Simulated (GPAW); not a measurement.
# SnAs (Fm-3m) in GPAW: reference runs

Aim: a first look at SnAs with PBE, on the cell as given and on a disturbed one.

Everything below comes from runs of GPAW 26.7.0. Logs are shortened: lines on timing, memory, paths and dates and some standing lists are left out, and cuts for length are marked. The log counts tension as positive stress, the text compression.

## (1) Starting point

The structure is cubic, space group Fm-3m (No. 225). Conventional cell: a = 5.681 Å, b = 5.681 Å, c = 5.681 Å, α = 90.00°, β = 90.00°, γ = 90.00°. Around Sn (site symmetry m-3m) lie 6 As at 2.84 Å. Around As (site symmetry m-3m) lie 6 Sn at 2.84 Å.

## (2) Single point, PBE

run.py

```python
from ase import Atoms
from ase.dft.bandgap import bandgap
from ase.io import write
from ase.units import Bohr, GPa
from gpaw import GPAW, PW
from gpaw.elf import elf_from_dft_calculation

atoms = Atoms(['Sn', 'As'],
              cell=[[0.0, 2.8405, 2.8405],
                    [2.8405, 0.0, 2.8405],
                    [2.8405, 2.8405, 0.0]],
              scaled_positions=[[0.0, 0.0, 0.0],
                                [0.5, 0.5, 0.5]],
              pbc=True)

calc = GPAW(mode=PW(600),
            xc='PBE',
            kpts={'size': (8, 8, 8), 'gamma': True},
            occupations={'name': 'fermi-dirac', 'width': 0.05},
            nbands=18,
            convergence={'density': 1e-05, 'energy': 1e-05},
            maxiter=150,
            txt='gpaw.txt')
atoms.calc = calc
energy = atoms.get_potential_energy()
forces = atoms.get_forces()
stress = atoms.get_stress()
calc.write('gs.gpw')
write('result.traj', atoms)
print(f'Energy: {energy:.6f} eV')
print('Forces (eV/A):')
print(forces.round(4))
print('Stress (GPa):', (stress / GPa).round(3))
print('Fermi level:', round(calc.get_fermi_level(), 4), 'eV')
print(f'Gap: {bandgap(calc)[0]:.4f} eV, direct: {bandgap(calc, direct=True)[0]:.4f} eV')

# fields on the real-space grid
write('density.cube', atoms, data=calc.get_pseudo_density() * Bohr**3)
write('potential.cube', atoms, data=calc.get_electrostatic_potential())
write('elf.cube', atoms, data=elf_from_dft_calculation(calc).data)
```

Potentials or basis: GPAW PAW data sets (gpaw-data 1.2.1), pw.

Started as:

```
$ OMP_NUM_THREADS=1 python run.py
```

gpaw.txt:

```text
__  _  _
 | _ |_)|_||  |
 |__||  | ||/\| - 26.7.0

Input parameters:
  mode=PW(ecut=600.0),
  convergence={'density': 1e-05, 'energy': 1e-05},
  kpts=MonkhorstPack(size=(8, 8, 8), gamma=True),
  maxiter=150,
  nbands=18,
  occupations=Occupations(name='fermi-dirac', width=0.05),
  xc=XC(name='PBE')

Diagonalizing LCAO Hamiltonian
Converting LCAO to pw mode

                As

       Sn

Atoms  # Å, Bohr magnetons
|   | symbol |        x |        y |        z |    initial magnetic moments |
|---|--------|----------|----------|----------|-----------------------------|
| 0 |     Sn | 0.000000 | 0.000000 | 0.000000 | ( 0.0000,  0.0000,  0.0000) |
| 1 |     As | 2.840500 | 2.840500 | 2.840500 | ( 0.0000,  0.0000,  0.0000) |

Unit cell  # Å
| periodic |        x |        y |        z |  lengths |    angles |
|----------|----------|----------|----------|----------|-----------|
|      yes | 0.000000 | 2.840500 | 2.840500 | 4.017074 | 60.000000 |
|      yes | 2.840500 | 0.000000 | 2.840500 | 4.017074 | 60.000000 |
|      yes | 2.840500 | 2.840500 | 0.000000 | 4.017074 | 60.000000 |

Number of symmetries: 48
Symmetry operations  # r_c * U_cc + t_c -> r_c
|    | kind |            matrix            |
|----|------|------------------------------|
|  0 |  σ   |  1, 0, 0,  1, 0,-1,  1,-1, 0 |
|  1 |  C2  |  1, 0, 0,  1,-1, 0,  1, 0,-1 |
|  2 |  E   |  1, 0, 0,  0, 1, 0,  0, 0, 1 |
|  3 |  σ   |  1, 0, 0,  0, 0, 1,  0, 1, 0 |
|  4 |  C4  |  1, 0,-1,  1, 0, 0,  1,-1, 0 |
|  5 |  S6  |  1, 0,-1,  1,-1, 0,  1, 0, 0 |
|  6 |  σ   |  1, 0,-1,  0, 1,-1,  0, 0,-1 |
|  7 |  C3  |  1, 0,-1,  0, 0,-1,  0, 1,-1 |
|  8 |  S6  |  1,-1, 0,  1, 0, 0,  1, 0,-1 |
|  9 |  C4  |  1,-1, 0,  1, 0,-1,  1, 0, 0 |
| 10 |  C3  |  1,-1, 0,  0,-1, 1,  0,-1, 0 |
| 11 |  σ   |  1,-1, 0,  0,-1, 0,  0,-1, 1 |
| 12 |  σ   |  0, 1, 0,  1, 0, 0,  0, 0, 1 |
| 13 |  C4  |  0, 1, 0,  0, 1,-1, -1, 1, 0 |
| 14 |  C3  |  0, 1, 0,  0, 0, 1,  1, 0, 0 |
| 15 |  S6  |  0, 1, 0, -1, 1, 0,  0, 1,-1 |
| 16 |  C2  |  0, 1,-1,  1, 0,-1,  0, 0,-1 |
| 17 |  σ   |  0, 1,-1,  0, 1, 0, -1, 1, 0 |
| 18 |  S4  |  0, 1,-1,  0, 0,-1,  1, 0,-1 |
| 19 |  C4  |  0, 1,-1, -1, 1, 0,  0, 1, 0 |
| 20 |  C3  |  0, 0, 1,  1, 0, 0,  0, 1, 0 |
| 21 |  σ   |  0, 0, 1,  0, 1, 0,  1, 0, 0 |
| 22 |  S6  |  0, 0, 1,  0,-1, 1, -1, 0, 1 |
| 23 |  C4  |  0, 0, 1, -1, 0, 1,  0,-1, 1 |
| 24 |  S4  |  0, 0,-1,  1, 0,-1,  0, 1,-1 |
| 25 |  C3  |  0, 0,-1,  0, 1,-1,  1, 0,-1 |
| 26 |  C2  |  0, 0,-1,  0,-1, 0, -1, 0, 0 |
| 27 |  S6  |  0, 0,-1, -1, 0, 0,  0,-1, 0 |
| 28 |  S4  |  0,-1, 1,  1,-1, 0,  0,-1, 0 |
| 29 |  C4  |  0,-1, 1,  0, 0, 1, -1, 0, 1 |
| 30 |  C2  |  0,-1, 1,  0,-1, 0,  1,-1, 0 |
| 31 |  σ   |  0,-1, 1, -1, 0, 1,  0, 0, 1 |
| 32 |  C3  |  0,-1, 0,  1,-1, 0,  0,-1, 1 |
| 33 |  S6  |  0,-1, 0,  0, 0,-1, -1, 0, 0 |
| 34 |  S4  |  0,-1, 0,  0,-1, 1,  1,-1, 0 |
| 35 |  C2  |  0,-1, 0, -1, 0, 0,  0, 0,-1 |
| 36 |  C2  | -1, 1, 0,  0, 1, 0,  0, 1,-1 |
| 37 |  S6  | -1, 1, 0,  0, 1,-1,  0, 1, 0 |
| 38 |  S4  | -1, 1, 0, -1, 0, 1, -1, 0, 0 |
| 39 |  C3  | -1, 1, 0, -1, 0, 0, -1, 0, 1 |
| 40 |  S6  | -1, 0, 1,  0, 0, 1,  0,-1, 1 |
| 41 |  C2  | -1, 0, 1,  0,-1, 1,  0, 0, 1 |
| 42 |  C3  | -1, 0, 1, -1, 1, 0, -1, 0, 0 |
| 43 |  S4  | -1, 0, 1, -1, 0, 0, -1, 1, 0 |
| 44 |  C2  | -1, 0, 0,  0, 0,-1,  0,-1, 0 |
| 45 |  i   | -1, 0, 0,  0,-1, 0,  0, 0,-1 |
| 46 |  σ   | -1, 0, 0, -1, 1, 0, -1, 0, 1 |
| 47 |  C2  | -1, 0, 0, -1, 0, 1, -1, 1, 0 |

BZ-sampling:
  Number of BZ points: 512
  Number of IBZ points: 29

  Monkhorst-Pack size: [8, 8, 8]
  Monkhorst-Pack shift: [0.0625, 0.0625, 0.0625]

K-points  # in reciprocal-cell coordinates
|     |                                coordinates |     weight |
|-----|--------------------------------------------|------------|
|   0 | (  0.00000000,   0.00000000,   0.00000000) | 0.00195312 |
|   1 | (  0.12500000,   0.12500000,   0.00000000) | 0.01171875 |
|   2 | (  0.12500000,   0.12500000,   0.12500000) | 0.01562500 |
|   3 | (  0.25000000,   0.12500000,   0.12500000) | 0.02343750 |
|   4 | (  0.25000000,   0.25000000,   0.00000000) | 0.01171875 |
|   5 | (  0.25000000,   0.25000000,   0.12500000) | 0.04687500 |
|   6 | (  0.25000000,   0.25000000,   0.25000000) | 0.01562500 |
|   7 | (  0.37500000,   0.25000000,  -0.37500000) | 0.04687500 |
|   8 | (  0.37500000,   0.25000000,   0.12500000) | 0.04687500 |
|   9 | (  0.37500000,   0.25000000,   0.25000000) | 0.04687500 |
| ... |                                            |            |
|  28 | (  0.50000000,   0.50000000,   0.50000000) | 0.00781250 |

Plane wave coefficients: 1543
Cutoff: 600.0 eV

Spin-components: 1 (collinear spins)
Bands:           18
Projectors:      11
Spin-degeneracy: 2
Datatype:        complex128

Density:
  Valence electrons: 19.0
  Components: 1
  Grid points: [24 24 24]
  Charge: 0.0  # |e|

Potential:
  Grid points: [24 24 24]

species:
  Sn:
    name:    Tin
    Z:       50.0
    valence: 14
    core:    36
    charge:  0.0  # [|e|]
    compensation charges:
      type: gauss
      rc: 0.38  # [Å]
      lmax: 2
    cutoffs:
      filter: 2.23  # [Å]
      core: 2.35  # [Å]
    projectors
    | kind |    occ | energy [eV] | rcut [Å] |
    |------|--------|-------------|----------|
    |   5s |  2.000 |     -10.538 |    1.201 |
    |   5p |  2.000 |      -3.696 |    1.270 |
    |   4d | 10.000 |     -25.845 |    1.185 |
    |    s |        |      16.674 |    1.201 |
    |    p |        |      23.515 |    1.270 |
    |    d |        |       1.367 |    1.185 |

    Using partial waves for Sn as LCAO basis

  As:
    name:    Arsenic
    Z:       33.0
    valence: 5
    core:    28
    charge:  0.0  # [|e|]
    compensation charges:
      type: gauss
      rc: 0.33  # [Å]
      lmax: 2
    cutoffs:
      filter: 1.87  # [Å]
      core: 2.96  # [Å]
    projectors
    | kind |    occ | energy [eV] | rcut [Å] |
    |------|--------|-------------|----------|
    |   4s |  2.000 |     -14.487 |    1.058 |
    |   4p |  3.000 |      -5.196 |    1.058 |
    |    s |        |      12.725 |    1.058 |
    |    p |        |      22.016 |    1.058 |
    |    d |        |       0.000 |    1.058 |

    Using partial waves for As as LCAO basis

Reference energy: -229513.666907  # eV

eigensolver:
  PPCG
  Converge bands: occupied
  niter=2

density mixing:
  MSR1-Mixer
  Pratt-step length: 0.05
  Maximum mixing coefficient: 0.75
  Old densities: 10
  SVD Regularization: 0.005
  Good broyden scale: 1.0
  Trust region scale: 1.0
  Backstep threshold: 4.0
  History deletion threshold: 6.0
  Fourier metric: weight=20.0, sigma=0.015

occupation numbers:
  Fermi-Dirac:
    width: 0.0500  # eV

poisson solver:
  ecut: 4800.0  # eV

xc functional:
  name: PBE with 2 nearest neighbor stencil

convergence criteria:
- Maximum integral of absolute [dens]ity change: 1e-05 electrons / valence electron
- Maximum [total energy] change in last 3 cyles: 1e-05 eV / valence electron
- Maximum integral of absolute [eigenst]ate change: 4e-08 eV^2 / valence electron
maximum number of iterations: 150

SCF iterations
|iter     | |      energy | eigst |  dens |
|---------|-|-------------|-------|-------|
|iter:   1| |   -8.848974 | -0.07 |       |
|iter:   2| |   -8.831717 | -2.57 | -1.36 |
|iter:   3| |   -8.771238 | -2.37 | -1.40 |
|iter:   4| |   -8.773152 | -3.85 | -2.01 |
|iter:   5| |   -8.773447 | -4.42 | -2.52 |
|iter:   6| |   -8.773456 | -6.10 | -3.36 |
|iter:   7| |   -8.773457c| -7.11 | -4.03 |
|iter:   8| |   -8.773457c| -7.75c| -4.80 |
|iter:   9| |   -8.773457c| -8.19c| -5.93c|

Converged in 9 steps
Energy contributions relative to reference atoms: (reference = -229513.666907)

Energy contributions:
  Kinetic:          18.564211
  Coulomb:         -16.784966
  Zero:             -0.033399
  External:          0.000000
  Xc:              -10.514554
  Entropy:          -0.009497
  Spinorbit:         0.000000
  ----------------------------
  Free energy:      -8.778206
  Extrapolated:     -8.773457

dipole moment: (-19.158699, -19.158699, -19.158699)  # |e|*Ang

Fermi level: 7.477
Eigenvalues  # (at kpt = [0.000, 0.000, 0.000])
| band index |      eig [eV] | occ [0-2] |
|------------|---------------|-----------|
|          0 |       -14.036 |     2.000 |
|        ... |               |           |
|          2 |       -14.024 |     2.000 |
|          3 |       -14.024 |     2.000 |
|          4 |       -14.024 |     2.000 |
|          5 |        -5.796 |     2.000 |
|          6 |         5.085 |     2.000 |
|          7 |         6.419 |     2.000 |
[... 8 lines left out ...]
|         16 |        15.656 |     0.000 |
|         17 |        16.491 |     0.000 |

No gap
No difference between direct/indirect transitions

Forces  # eV/Ang
|        x |        y |       z |
|----------|----------|---------|
| -0.00000 |  0.00000 | 0.00000 |  # Sn   0
|  0.00000 | -0.00000 | 0.00000 |  # As   1

Stress tensor  # eV/Ang^3
|         x |         y |         z |
|-----------|-----------|-----------|
| -0.029035 |  0.000000 |  0.000000 |
|  0.000000 | -0.029035 | -0.000000 |
|  0.000000 | -0.000000 | -0.029035 |

# Writing to gs.gpw (mode='')
```

stdout:

```text
Energy: -8.773457 eV
Forces (eV/A):
[[-0.  0.  0.]
 [ 0. -0.  0.]]
Stress (GPa): [-4.652 -4.652 -4.652 -0.     0.     0.   ]
Fermi level: 7.4768 eV
Gap: 0.0000 eV, direct: 0.0000 eV
```

Run time: 17 s. Hardware: 1 thread of Arm Neoverse V1, shared host; peak memory 0.16 GiB.

What came out:

```yaml
Free_energy: -8.7782 eV
Pressure: 4.7 GPa
Band_gap_on_the_k_mesh: none (metal or under the smearing width)
```

Levels at points of the mesh, in eV from the Fermi level:
| k point | band 7 | band 8 | band 9 | band 10 | band 11 | band 12 |
| --- | --- | --- | --- | --- | --- | --- |
| (0.00, 0.00, 0.00) | -2.39 | -1.06 | -1.06 | -1.06 | 5.67 | 5.67 |
| (0.50, 0.50, 0.00) | -5.90 | -5.42 | -3.32 | -3.32 | 2.76 | 7.80 |
| (0.50, 0.50, 0.50) | -8.52 | -0.57 | -0.57 | 0.99 | 1.43 | 1.43 |

## (3) Single point, PBE (atoms moved at random, drawn with an rms of 0.05 Å)

run.py, as its differences from that of step 2:

```diff
@@ -3,5 +3,4 @@
 from ase.io import write
-from ase.units import Bohr, GPa
+from ase.units import GPa
 from gpaw import GPAW, PW
-from gpaw.elf import elf_from_dft_calculation
 
@@ -11,4 +10,4 @@
                     [2.8405, 2.8405, 0.0]],
-              scaled_positions=[[0.0, 0.0, 0.0],
-                                [0.5, 0.5, 0.5]],
+              scaled_positions=[[0.011152, 0.001135, -0.002971],
+                                [0.507229, 0.495384, 0.491762]],
               pbc=True)
@@ -35,6 +34 @@
 print(f'Gap: {bandgap(calc)[0]:.4f} eV, direct: {bandgap(calc, direct=True)[0]:.4f} eV')
-
-# fields on the real-space grid
-write('density.cube', atoms, data=calc.get_pseudo_density() * Bohr**3)
-write('potential.cube', atoms, data=calc.get_electrostatic_potential())
-write('elf.cube', atoms, data=elf_from_dft_calculation(calc).data)
```

Potentials or basis: GPAW PAW data sets (gpaw-data 1.2.1), pw.

Started as:

```
$ OMP_NUM_THREADS=1 python run.py
```

gpaw.txt:

```text
__  _  _
 | _ |_)|_||  |
 |__||  | ||/\| - 26.7.0

Input parameters:
  mode=PW(ecut=600.0),
  convergence={'density': 1e-05, 'energy': 1e-05},
  kpts=MonkhorstPack(size=(8, 8, 8), gamma=True),
  maxiter=150,
  nbands=18,
  occupations=Occupations(name='fermi-dirac', width=0.05),
  xc=XC(name='PBE')

Diagonalizing LCAO Hamiltonian
Converting LCAO to pw mode

                As

       Sn

Atoms  # Å, Bohr magnetons
|   | symbol |         x |        y |        z |    initial magnetic moments |
|---|--------|-----------|----------|----------|-----------------------------|
| 0 |     Sn | -0.005215 | 0.023238 | 0.034901 | ( 0.0000,  0.0000,  0.0000) |
| 1 |     As |  2.803988 | 2.837634 | 2.847922 | ( 0.0000,  0.0000,  0.0000) |

Unit cell  # Å
| periodic |        x |        y |        z |  lengths |    angles |
|----------|----------|----------|----------|----------|-----------|
|      yes | 0.000000 | 2.840500 | 2.840500 | 4.017074 | 60.000000 |
|      yes | 2.840500 | 0.000000 | 2.840500 | 4.017074 | 60.000000 |
|      yes | 2.840500 | 2.840500 | 0.000000 | 4.017074 | 60.000000 |

Number of symmetries: 1
Symmetry operations  # r_c * U_cc + t_c -> r_c
|   | kind |            matrix            |
|---|------|------------------------------|
| 0 |  E   |  1, 0, 0,  0, 1, 0,  0, 0, 1 |

BZ-sampling:
  Number of BZ points: 512
  Number of IBZ points: 260

  Monkhorst-Pack size: [8, 8, 8]
  Monkhorst-Pack shift: [0.0625, 0.0625, 0.0625]

K-points  # in reciprocal-cell coordinates
|     |                                coordinates |     weight |
|-----|--------------------------------------------|------------|
|   0 | (  0.00000000,   0.00000000,   0.00000000) | 0.00195312 |
[... 112 lines left out ...]
- Maximum integral of absolute [eigenst]ate change: 4e-08 eV^2 / valence electron
maximum number of iterations: 150

SCF iterations
|iter     | |      energy | eigst |  dens |
|---------|-|-------------|-------|-------|
|iter:   1| |   -8.846772 | -0.07 |       |
|iter:   2| |   -8.829531 | -2.57 | -1.36 |
|iter:   3| |   -8.768987 | -2.37 | -1.40 |
|iter:   4| |   -8.770891 | -3.85 | -2.01 |
|iter:   5| |   -8.771185 | -4.42 | -2.52 |
|iter:   6| |   -8.771195 | -6.11 | -3.37 |
|iter:   7| |   -8.771196c| -7.11 | -4.03 |
|iter:   8| |   -8.771196c| -7.74c| -4.81 |
|iter:   9| |   -8.771196c| -8.20c| -5.94c|

Converged in 9 steps
Energy contributions relative to reference atoms: (reference = -229513.666907)

Energy contributions:
  Kinetic:          18.649101
  Coulomb:         -16.857205
  Zero:             -0.033427
  External:          0.000000
  Xc:              -10.524918
  Entropy:          -0.009491
  Spinorbit:         0.000000
  ----------------------------
  Free energy:      -8.775941
  Extrapolated:     -8.771196

dipole moment: (-0.098879, 0.259186, -18.756789)  # |e|*Ang

Fermi level: 7.480
Eigenvalues  # (at kpt = [0.000, 0.000, 0.000])
| band index |      eig [eV] | occ [0-2] |
|------------|---------------|-----------|
|          0 |       -14.036 |     2.000 |
|        ... |               |           |
|          2 |       -14.024 |     2.000 |
|          3 |       -14.024 |     2.000 |
|          4 |       -14.024 |     2.000 |
|          5 |        -5.798 |     2.000 |
|          6 |         5.087 |     2.000 |
|          7 |         6.416 |     2.000 |
[... 8 lines left out ...]
|         16 |        15.655 |     0.000 |
|         17 |        16.495 |     0.000 |

No gap
No difference between direct/indirect transitions

Forces  # eV/Ang
|        x |        y |        z |
|----------|----------|----------|
| -0.05912 | -0.04908 | -0.05173 |  # Sn   0
|  0.05912 |  0.04908 |  0.05173 |  # As   1

Stress tensor  # eV/Ang^3
|         x |         y |         z |
|-----------|-----------|-----------|
| -0.029614 | -0.000106 | -0.000112 |
| -0.000106 | -0.029366 | -0.000093 |
| -0.000112 | -0.000093 | -0.029427 |

# Writing to gs.gpw (mode='')
```

stdout:

```text
Energy: -8.771196 eV
Forces (eV/A):
[[-0.0591 -0.0491 -0.0517]
 [ 0.0591  0.0491  0.0517]]
Stress (GPa): [-4.745 -4.705 -4.715 -0.015 -0.018 -0.017]
Fermi level: 7.4799 eV
Gap: 0.0000 eV, direct: 0.0000 eV
```

It took 2.1 min on 1 thread of Arm Neoverse V1, shared host; peak memory 0.34 GiB.

What came out:

| Item | Value |
| --- | --- |
| Free energy | -8.7759 eV |
| Pressure | 4.7 GPa |
| Largest force | 0.093 eV/Å |
| Band gap on the k mesh | none (metal or under the smearing width) |

Forces on the atoms (eV/Å):
```
Sn  -0.059 -0.049 -0.052
As   0.059  0.049  0.052
```

Levels at points of the mesh, in eV from the Fermi level:
```csv
k point,band 5,band 6,band 7,band 8,band 9,band 10,band 11,band 12,band 13,band 14
"(0.00, 0.00, 0.00)",-21.50,-13.28,-2.39,-1.06,-1.06,-1.06,5.58,5.64,5.65,6.12
"(0.00, 0.00, 0.50)",-21.48,-11.13,-8.52,-0.59,-0.58,0.98,1.43,1.45,2.61,10.05
"(0.00, 0.50, 0.00)",-21.48,-11.13,-8.52,-0.59,-0.58,0.98,1.43,1.45,2.61,10.05
"(0.00, 0.50, 0.50)",-21.47,-10.54,-5.94,-5.39,-3.33,-3.32,2.75,7.80,7.80,9.36
"(0.50, 0.00, 0.00)",-21.48,-11.13,-8.52,-0.59,-0.58,0.99,1.44,1.45,2.61,10.05
"(0.50, 0.00, 0.50)",-21.47,-10.54,-5.93,-5.40,-3.33,-3.32,2.75,7.80,7.80,9.36
"(0.50, 0.50, 0.00)",-21.47,-10.54,-5.93,-5.40,-3.33,-3.32,2.75,7.80,7.80,9.36
"(0.50, 0.50, 0.50)",-21.48,-11.14,-8.51,-0.58,-0.58,0.97,1.43,1.43,2.61,10.04
```
